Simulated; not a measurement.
## Mn$_{2}$Au: input and output of an SCF run

System: Mn$_{2}$Au, an experimental structure (space group I4/mmm); the cell holds 3 atoms. Source: COD entry 2310077; the sample's temperature and pressure aren't taken into account, and it need not be the stable phase.

The calculation used DFT, PBE, PAW, plane waves, scalar-relativistic (development build ahead of 0.2.0).

Input:

```yaml
crystal:
  lattice:
    - [-1.664, 1.664, 4.2695]
    - [1.664, -1.664, 4.2695]
    - [1.664, 1.664, -4.2695]
  atoms:
    - { symbol: Mn, position: [0.333, 0.333, 0.0], spin: 4.5 }
    - { symbol: Mn, position: [0.667, 0.667, 0.0], spin: 4.5 }
    - { symbol: Au, position: [0.0, 0.0, 0.0] }
magnetization:
  spin_polarized: true
hamiltonian:
  xc: pbe
  pseudopotentials: { kind: paw }
basis:
  ecutwfc: 420
kpoints:
  mp_grid: { grid: [8, 8, 11] }
scf:
  occupations: { method: gaussian, width: 0.1 }
  lower_state_search: "off"
  algorithm: density_mixing
  mixing: { algorithm: broyden, beta: 0.3 }
output:
  forces: true
  stress: true
```

Program output, abridged:

```
Warning: crystal.symmetry: narrowed to the stabiliser of the k-point mesh — unitary ops 16 → 4; excluded 12 operations that carry a point of the 8×8×11 mesh (shift [0, 0, 0]) off the mesh (the run samples exactly the mesh kpoints.mp_grid names, as under crystal.symmetry.detect: false, and its converged state has the mesh's symmetry, not the crystal's; [...]
basis.fft_grid_basis auto: the FFT boxes are laid along the combinations [[1, 0, 1], [0, 1, 1], [0, 0, 1]] of the cell's own vectors, 3.328, 3.328 and 4.875 Å long. The dense box has 24×24×36 points. Along the cell's own vectors, as sized, it would have 36×36×36, 2.25 times as many. [...]
Pseudopotentials: kind: paw
Pseudopotential: Mn, paw, valence charge 15, recommended cutoff 420 eV (normal), Mn.paw
Pseudopotential: Au, paw, valence charge 19, recommended cutoff 420 eV (normal), Au.paw
Functional definition: PBE
Crystal: 3 atoms, lattice volume = 47.287 Å³
Basis set: ecut = 420 eV, 923 PW (Γ), FFT grids on a1+a3, a2+a3, a3, exchange–correlation on 48×48×72 points (8 copies of the dense FFT grid, shifted against one another)
Bands: 35, of which v1, the nominal top of the filled ones, is band 25 counted from 1 (24 counted from 0)
Symmetry: 4 space group operations
k-points: 201 of 704
Non-local potential: Mn, projectors of the file, l = 0: 3, l = 1: 2, l = 2: 3, l = 3: 1
Non-local potential: Au, projectors of the file, l = 0: 3, l = 1: 2, l = 2: 2, l = 3: 1
Initial density: superposition of atomic densities (chi_scale 0.1, normalization cell, long waves kept (reshape's long-wave potential 0.00 eV rms))
Starting moments: Σ|m| = 9 μB on 2 of 3 sites
Initial wavefunctions: pseudopotential atomic-orbital guess
Functional: x = pbe(κ = 0.804, μ = 0.2195149727645171), c = pbe(β = 0.06672455060314922)
SCF iter   1: F=—  HF=-20966.078224 eV  |F-HF|=—  |Δ(HF+E_count)|=         —  Δρ=5.26e-1 (↑2.40e-1 ↓5.26e-1)  dr2=3.80e2  dr2_m=1.91e1  M=2.153 μB ∫|m|=3.056 μB  β_m=0.30  ethr=3.10e-3  ⟨swp⟩=4.8  Hψ=46396  notcnv=0  defer=32
preconditioner: auto → Kerker (q_TF=auto, 2.745 Å⁻¹)  [metal: Δε(μ)=0.001 eV  Ē_g=8.685 eV  σ=0.100 eV  W_gap=0.00  n_scr=14 (ndim 8)  ℏωp=27.0 eV  f_vac=0.000  D(μ)=7.81/eV (n_scr^D=114)]
spin=Collinear: Kerker preconditioning applied to the charge; magnetization (m = ρ↑ − ρ↓) channel mixes plain (no charge-response kernel on spin).
SCF iter   2: F=—  HF=-20949.533740 eV  |F-HF|=—  |Δ(HF+E_count)|=    1.65e1  Δρ=1.87e-1 (↑1.87e-1 ↓5.08e-2)  dr2=1.79e1  dr2_m=2.44e0  M=6.962 μB ∫|m|=7.071 μB  β_m=0.30  ethr=3.10e-3  ⟨swp⟩=4.0  Hψ=37983  notcnv=0  defer=1286  κ⁻¹=1.0e0(r=1)
SCF iter   3: F=—  HF=-20946.480163 eV  |F-HF|=—  |Δ(HF+E_count)|=    3.05e0  Δρ=7.22e-2 (↑7.22e-2 ↓2.15e-2)  dr2=2.39e0  dr2_m=4.75e-1  M=7.602 μB ∫|m|=7.730 μB  β_m=0.30  ethr=3.10e-3  ⟨swp⟩=3.6  Hψ=31186  notcnv=0  defer=1069  κ⁻¹=3.5e-3(r=2)
SCF iter   4: F=—  HF=-20946.208099 eV  |F-HF|=—  |Δ(HF+E_count)|=   2.72e-1  Δρ=2.35e-2 (↑2.20e-2 ↓2.35e-2)  dr2=2.98e-1  dr2_m=1.90e-1  M=7.665 μB ∫|m|=7.821 μB  β_m=0.30  ethr=3.10e-3  ⟨swp⟩=3.5  Hψ=31300  notcnv=0  defer=1088  κ⁻¹=5.8e-5(r=3)
SCF iter   5: F=—  HF=-20946.252654 eV  |F-HF|=—  |Δ(HF+E_count)|=   4.46e-2  Δρ=1.82e-2 (↑1.03e-2 ↓1.82e-2)  dr2=6.79e-2  dr2_m=8.31e-2  M=7.651 μB ∫|m|=7.819 μB  β_m=1.20  ethr=6.08e-4  ⟨swp⟩=2.5  Hψ=26348  notcnv=0  defer=1088
Mixer restart at iter 5: flushing history
spin-set hold released at iteration 5 (the charge has settled, or the pull on large starting moments outlasts its swing): the magnetisation degrees of freedom join the quasi-Newton model from the next iteration; the mixer history was flushed
SCF iter   6: F=—  HF=-20946.243319 eV  |F-HF|=—  |Δ(HF+E_count)|=   9.34e-3  Δρ=2.52e-3 (↑2.21e-3 ↓2.52e-3)  dr2=2.67e-2  dr2_m=1.53e-4  M=7.547 μB ∫|m|=7.762 μB  β_m=1.20  ethr=1.38e-4  ⟨swp⟩=2.6  Hψ=22464  notcnv=0  defer=1086  κ⁻¹=1.0e0(r=1)
[... 3 iterations left out ...]
SCF iter  10: F=—  HF=-20946.277648 eV  |F-HF|=—  |Δ(HF+E_count)|=   5.15e-5  Δρ=5.79e-4 (↑5.79e-4 ↓3.70e-4)  dr2=2.61e-4  dr2_m=3.54e-5  M=7.451 μB ∫|m|=7.661 μB  β_m=1.20  ethr=1.90e-6  ⟨swp⟩=1.1  Hψ=14074  notcnv=0  defer=1078  κ⁻¹=5.2e-4(r=5)
SCF iter  11: F=—  HF=-20946.278105 eV  |F-HF|=—  |Δ(HF+E_count)|=   4.57e-4  Δρ=1.42e-4 (↑1.16e-4 ↓1.42e-4)  dr2=9.21e-6  dr2_m=3.28e-6  M=7.460 μB ∫|m|=7.670 μB  β_m=1.20  ethr=5.32e-7  ⟨swp⟩=2.0  Hψ=22945  notcnv=0  defer=1078  κ⁻¹=3.2e-5(r=6)
SCF iter  12: F=—  HF=-20946.278195 eV  |F-HF|=—  |Δ(HF+E_count)|=   8.95e-5  Δρ=9.87e-5 (↑6.35e-5 ↓9.87e-5)  dr2=4.24e-6  dr2_m=8.72e-7  M=7.463 μB ∫|m|=7.673 μB  β_m=1.20  ethr=1.88e-8  ⟨swp⟩=2.0  Hψ=23366  notcnv=0  defer=1079  κ⁻¹=1.3e-5(r=7)
SCF iter  13: F=—  HF=-20946.278236 eV  |F-HF|=—  |Δ(HF+E_count)|=   4.15e-5  Δρ=4.78e-5 (↑4.24e-5 ↓4.78e-5)  dr2=2.77e-6  dr2_m=1.04e-8  M=7.465 μB ∫|m|=7.675 μB  β_m=1.20  ethr=8.66e-9  ⟨swp⟩=2.0  Hψ=22565  notcnv=0  defer=1079  κ⁻¹=2.5e-6(r=8)
SCF iter  14: F=—  HF=-20946.278241 eV  |F-HF|=—  |Δ(HF+E_count)|=   4.71e-6  Δρ=1.89e-5 (↑1.89e-5 ↓1.55e-5)  dr2=5.17e-7  dr2_m=1.19e-8  M=7.466 μB ∫|m|=7.676 μB  β_m=1.20  ethr=5.66e-9  ⟨swp⟩=2.0  Hψ=22550  notcnv=0  defer=1079  κ⁻¹=1.0e-5(r=8)
SCF iter  15: F=—  HF=-20946.278240 eV  |F-HF|=—  |Δ(HF+E_count)|=   3.34e-7  Δρ=1.21e-5 (↑1.21e-5 ↓9.77e-6)  dr2=1.00e-7  dr2_m=2.26e-9  M=7.466 μB ∫|m|=7.676 μB  β_m=1.20  ethr=2.04e-10  ⟨swp⟩=2.6  Hψ=48954  notcnv=0  κ⁻¹=2.5e-6(r=8)
SCF iter  16: F=-20946.278241 eV  HF=-20946.278241 eV  |F-HF|=3.28e-8  |Δ(HF+E_count)|=   1.58e-7  Δρ=6.13e-6 (↑5.17e-6 ↓6.13e-6)  dr2=3.38e-8  dr2_m=7.70e-10  M=7.466 μB ∫|m|=7.676 μB  ethr=2.04e-10  ⟨swp⟩=3.6  Hψ=36881  notcnv=0
SCF 1 converged in 16 iterations: F = -20946.278241 eV  dr2 = 3.38e-8
  greatest PAW one-centre occupation: 1.002 electrons in one spin orbital (limit 2), on the Mn atom at site 1 (counted from 0), in its partial waves of l = 1
this state was not tested for a lower state beside it, because the mixer in use, unlike msr1, does not test its closes by its own steps (another_mixer; see scf.mixing.algorithm and scf.lower_state_search)
SCF converged after 16 iterations
Magnetization: 7.4659 μB (28.2329 up, 20.7671 down)
Absolute magnetization: 7.6774 μB (∫|ρ↑−ρ↓|, with the PAW one-centre terms)
Spin contamination: 0.1721 ħ² per cell (⟨S²⟩ above its minimum at these occupations)
Per-site moments (μB) at R_I (Å): [(3.5939, 1.1332), (3.5939, 1.1332), (0.1342, 1.1350)]
Free energy (F): -20946.278241 eV
Harris-Foulkes:  -20946.278241 eV  (|F-HF|=3.28e-8)
Internal energy: -20946.261870 eV  (E = F + TS)
E sigma→0 (E₀):  -20946.270055 eV
Entropy (-TS):   -0.016370 eV (-5.457 meV/atom)
Fermi energy:    16.561540 eV
--- Per-component energies (eV) ---
  E_band       = -713.525656
  E_kinetic    = 1207.116915
  E_local      = -5599.682131  (includes V_loc(G=0)·N_el)
  E_nonlocal   = 568.365634
  E_hartree    = 2321.839856
  E_xc         = -452.708926
  E_vxc        = -562.642154  (∫ρ·V_xc dr)
  E_paw        = -12314.049428  (= ΣΔE_a)
  E_vpaw       = -970.359182  (= ΣTr[D̂ρ^β])
  E_aug_tail   = 0.001452  (compensation charges beyond the density's cutoff)
  E_ewald      = -6677.145242
  E_smearing   = -0.016370  (= −TS)
  E_closure    = 0.000000  (closes the sum)
  Σ components = -20946.278241   (vs F -20946.278241, Δ=0.00e0)
--- Forces (eV/Å), atoms counted from 1 ---
  atom   1  Mn     0.00119111     0.00119111    -0.13060635
  atom   2  Mn    -0.00119111    -0.00119111     0.13060635
  atom   3  Au     0.00000000    -0.00000000    -0.00000000
  max |Σ_I F_I| component: 2.78e-17 eV/Å
--- Stress (GPa, compression-positive) ---
       -2.192737       0.073399      -0.078066
        0.073399      -2.192737      -0.078066
       -0.078066      -0.078066       3.727282
  P = ⅓ Tr σ = -0.2194 GPa (-2.194 kbar)
```

Among 12 converged runs of this cell from various starts and settings, this end is 286 meV/atom above the lowest found (antiferromagnetic, site moments Mn1 3.65, Mn2 -3.65 μB, total 0.00 μB per cell, no gap on the k-mesh).

The mesh has less symmetry than the lattice, which lowers the symmetry of the run.

The run took 36 s on 2 threads of Intel(R) Xeon(R) Platinum 8259CL CPU @ 2.50GHz (shared host), peak memory 0.79 GiB.
